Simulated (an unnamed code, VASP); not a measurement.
This is a calculation of In for VASP 6.6.1.

Contents of INCAR:

```
SYSTEM = In
PREC     = Accurate       ! precision mode
ENCUT    = 600            ! plane-wave cutoff, eV
EDIFF    = 1E-7           ! SCF threshold, eV
ISMEAR   = -1             ! smearing method
SIGMA    = 0.05           ! smearing width, eV
LREAL    = .False.        ! projectors in reciprocal space
LASPH    = .True.         ! aspherical terms in the spheres
NELM     = 80             ! most SCF steps
ALGO     = Normal         ! electronic algorithm
ISIF     = 3              ! what is computed and relaxed
LWAVE    = .False.        ! write WAVECAR
LCHARG   = .False.        ! write CHGCAR
GGA      = B5             ! functional
ALDAX    = 1.0          
AGGAX    = 1.0          
AGGAC    = 1.0          
ALDAC    = 0.0          
IBRION   = 2              ! ionic algorithm
NSW      = 40             ! ionic steps
EDIFFG   = -0.02          ! ionic threshold
```

Contents of KPOINTS:

```
Automatic mesh
0
Gamma
  10 10 10
  0 0 0
```

Contents of POSCAR:

```
In
1.0
   -1.8825252400      1.8825252400      1.8825252400
    1.8825252400     -1.8825252400      1.8825252400
    1.8825252400      1.8825252400     -1.8825252400
In
1
Direct
    0.0000000000      0.0000000000      0.0000000000
```

Potentials or basis: VASP PAW PBE potentials, release 64 (In_d).

Launch:

```bash
$ cat potpaw_PBE.64/In_d/POTCAR > POTCAR
$ mpirun -np 1 vasp_std > vasp.out
```

Task: Translate it to the unnamed code. Potentials there: unnamed-code PAW.

Result: As run (the cutoff follows the program's own potentials):

Contents of input.yaml:

```yaml
crystal:
  lattice:
    - [-1.88252524, 1.88252524, 1.88252524]
    - [1.88252524, -1.88252524, 1.88252524]
    - [1.88252524, 1.88252524, -1.88252524]
  atoms:
    - { symbol: In, position: [0.0, 0.0, 0.0] }
hamiltonian:
  xc: blyp
  pseudopotentials: { kind: paw }
kpoints:
  mp_grid: { grid: [10, 10, 10] }
scf:
  occupations: { method: fermi_dirac, width: 0.05 }
output:
  forces: true
  stress: true
  eigenvalues: true
relax:
  f_tol: 0.01
  max_steps: 40
  cell: { stress_tol: 0.05 }
```

Potentials or basis: unnamed-code PAW.

Launch:

```console
$ dft run input.yaml --threads 2 --pin off --max-ram 5632MiB --backend cpu --events-out ev --progress --plain --runs-dir out
```

Both were run:

|  | VASP | unnamed code | unnamed code less VASP |
| --- | --- | --- | --- |
| gap on the k mesh at the Fermi level, each at its own relaxed structure (eV) | none | none | - |
| relaxed volume (Å³/atom) | 31.40 | 31.40 | +0.003 |
| relaxed cell length with the largest relative difference (Å) | 3.442 | 3.442 | +0.0001 |
| energy change over the relaxation (meV/atom) | -70 | -69 | +0.8 |

A gap of «none» marks a metal or a gap that the smearing closes.

Caveats: the volume moved by over 15 %; the PAW data sets were made with another functional, which shifts forces and pressure a little (VASP); the plane-wave basis is chosen anew once the cell has moved, so the energies of steps on either side of that aren't comparable (unnamed code); the PAW data sets come from PBE, with cores solved anew for the run's functional, which leaves a small shift of forces and pressure (unnamed code).

Time and hardware:

|  | VASP | unnamed code |
| --- | --- | --- |
| wall time | not given | 3.4 s |
| run on | 1 core | 2 threads |
| processor | Intel Xeon Platinum 8559C (Emerald Rapids) | Arm Neoverse V1 |
| launch command | `mpirun -np 1 vasp_std > vasp.out` | `dft run input.yaml --threads 2 --pin off --max-ram 5632MiB --backend cpu --events-out ev --progress --plain --runs-dir out` |

Each time is that of a single run on a host shared with other jobs, which can slow it. The unnamed code's time covers its whole relaxation, of 5 steps. The unnamed code was a development build.
